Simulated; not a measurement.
**CsBr (Pm-3m): gap, valleys and masses**

```yaml
crystal:
  lattice:
    - [4.32259, 0.00000, 0.00000]
    - [0.00000, 4.32259, 0.00000]
    - [0.00000, 0.00000, 4.32259]
  atoms:
    - { symbol: Cs, position: [0.00000, 0.00000, 0.00000] }
    - { symbol: Br, position: [0.50000, 0.50000, 0.50000] }
```

Conventional cell: a = 4.323 Å, b = 4.323 Å, c = 4.323 Å, α = 90.00°, β = 90.00°, γ = 90.00°. Around Cs (atom 1) lie 8 Br at 3.74 Å. Around Br (atom 2) lie 8 Cs at 3.74 Å.

Computed, not measured; unless marked otherwise by r²SCAN, all-electron LAPW, scalar-relativistic. k mesh 6×6×6, fixed occupations, basis error target 1 meV/atom. The cell was relaxed by PAW under this functional.

Extrema are searched on a 10×10×10 mesh and refined by Newton steps; masses come from band slopes 0.005 Å⁻¹ away, 1/m* = (1/ħ²) d²E/dk², negative for holes (the finite step makes the lightest masses up to about 3 % heavy). k is in units of the reciprocal vectors.

Where are the band edges, and is the gap direct?

The valence maximum lies at M (0.000, -0.500, -0.500) and the conduction minimum at Gamma (0.000, 0.000, 0.000), so the generalised Kohn-Sham gap of 5.192 eV is indirect; the least direct gap on the mesh is 5.195 eV. The two differ so little that spin-orbit coupling, strain or another functional can make the gap direct. A further conduction extremum at M (0.000, -0.500, -0.500) lies 0.653 eV from the edge (3 equivalent points). A further valence extremum at Gamma (0.000, 0.000, 0.000) lies 0.002 eV from the edge (1 equivalent point).

What are the electron masses at the edge?

The principal masses are 0.319, 0.319, 0.319 mₑ. One valley has a density-of-states mass (m₁m₂m₃)^(1/3) = 0.319; the direction-averaged conductivity mass 3/Σ(1/mᵢ) is 0.319 mₑ.

What are the hole masses at the edge?

The principal masses are 0.57, 4.1, 4.1 mₑ. One valley has a density-of-states mass (m₁m₂m₃)^(1/3) = 2.12; 3 valleys give N^(2/3) times that, 4.42; the direction-averaged conductivity mass 3/Σ(1/mᵢ) is 1.34 mₑ.

Along the Cartesian direction 110 the conduction slope is 0.1194 eV·Å one step out. What is it four steps out, and what does that say?

0.4767 eV·Å, 3.992 times the first; a parabola would give 4, so the band is nearly parabolic here.

What electronic dielectric constant and refractive index follow from the same bands (independent particles)?

ε∞ = (3.08, 3.08, 3.08), so n ≈ √ε∞ = 1.75 (mean over directions) well under the gap and the normal reflectivity is ((n − 1)/(n + 1))² = 0.075. Local fields, left out here, lower ε∞ by several per cent.

What gap does PAW give in the same cell?

5.193 eV, 1 meV from the LAPW value.

Cells strained by ±0.5 % (all lengths, zz alone, equal engineering shears γ in yz, zx, xy; ions relaxed) give deformation potentials. How do the edge levels move, in eV per unit strain against the centre of the top valence set?

```json
{"point": "Gamma", "k": "0.00 0.00 0.00", "side": "valence", "bands": "3", "level (eV)": "-0.002", "d/dlnV": "-0.39", "d/dε_zz": "-1.66", "d/dγ": "0.00*", "split/ε_zz": "3.72", "split/γ": "0.59"}
{"point": "Gamma", "k": "0.00 0.00 0.00", "side": "conduction", "bands": "1", "level (eV)": "5.192", "d/dlnV": "-4.46", "d/dε_zz": "-5.72", "d/dγ": "0.00*", "split/ε_zz": "–", "split/γ": "–"}
{"point": "M", "k": "0.00 0.50 0.50", "side": "valence", "bands": "1", "level (eV)": "0.000", "d/dlnV": "0.00", "d/dε_zz": "0.00", "d/dγ": "0.00", "split/ε_zz": "–", "split/γ": "–"}
{"point": "M", "k": "0.00 0.50 0.50", "side": "conduction", "bands": "1", "level (eV)": "5.845", "d/dlnV": "-0.97", "d/dε_zz": "-2.95", "d/dγ": "0.00", "split/ε_zz": "–", "split/γ": "–"}
{"point": "M", "k": "0.50 0.50 0.00", "side": "valence", "bands": "1", "level (eV)": "0.000", "d/dlnV": "0.00", "d/dε_zz": "-3.81", "d/dγ": "0.00", "split/ε_zz": "–", "split/γ": "–"}
{"point": "M", "k": "0.50 0.50 0.00", "side": "conduction", "bands": "1", "level (eV)": "5.845", "d/dlnV": "-0.97", "d/dε_zz": "-0.83", "d/dγ": "0.00", "split/ε_zz": "–", "split/γ": "–"}
{"point": "R", "k": "-0.50 -0.50 -0.50", "side": "valence", "bands": "3", "level (eV)": "-1.114", "d/dlnV": "2.08", "d/dε_zz": "0.81", "d/dγ": "0.00", "split/ε_zz": "1.02", "split/γ": "0.03"}
{"point": "X", "k": "0.00 -0.50 0.00", "side": "valence", "bands": "2", "level (eV)": "-0.187", "d/dlnV": "0.40", "d/dε_zz": "-1.42", "d/dγ": "0.00*", "split/ε_zz": "5.20", "split/γ": "2.93"}
{"point": "X", "k": "0.00 -0.50 0.00", "side": "conduction", "bands": "1", "level (eV)": "6.439", "d/dlnV": "-0.54", "d/dε_zz": "-0.79", "d/dγ": "0.00*", "split/ε_zz": "–", "split/γ": "–"}
{"point": "X", "k": "0.00 0.00 -0.50", "side": "valence", "bands": "2", "level (eV)": "-0.187", "d/dlnV": "0.40", "d/dε_zz": "0.23", "d/dγ": "0.00*", "split/ε_zz": "0.00", "split/γ": "2.93"}
{"point": "X", "k": "0.00 0.00 -0.50", "side": "conduction", "bands": "1", "level (eV)": "6.439", "d/dlnV": "-0.54", "d/dε_zz": "-3.85", "d/dγ": "0.00*", "split/ε_zz": "–", "split/γ": "–"}
```

Sets with another level within 0.15 eV are left out, since it mixes in under strain; the reference set stays in any case. Entries marked * vanish by symmetry to first order; what they show is the residue of the finite step. These cells use a basis error target of 0.5 meV/atom.

Limits of these numbers: no spin-orbit coupling on heavy atoms; semilocal gaps are low, and what follows the gap (onsets, screening, light masses) shifts with it; without spin-orbit coupling, bands that meet at the valence top are not the light and heavy holes of experiment; the frozen-core PAW files of the compared runs were fitted under PBE, their cores solved anew for this functional.

Run times: 12 timed runs behind this (inputs of 2 atoms) took 4.2 to 34 s of wall time each (median 7.7 s), on one thread of Intel Xeon 6975P-C (Granite Rapids). For example: r2SCAN band structure, 34 s. Launch command: `dft run input.yaml --threads 1 --pin off --max-ram 3072MiB --backend cpu --events-out ev --progress --plain --runs-dir out`. The hosts were shared with other jobs. The program was a development build.
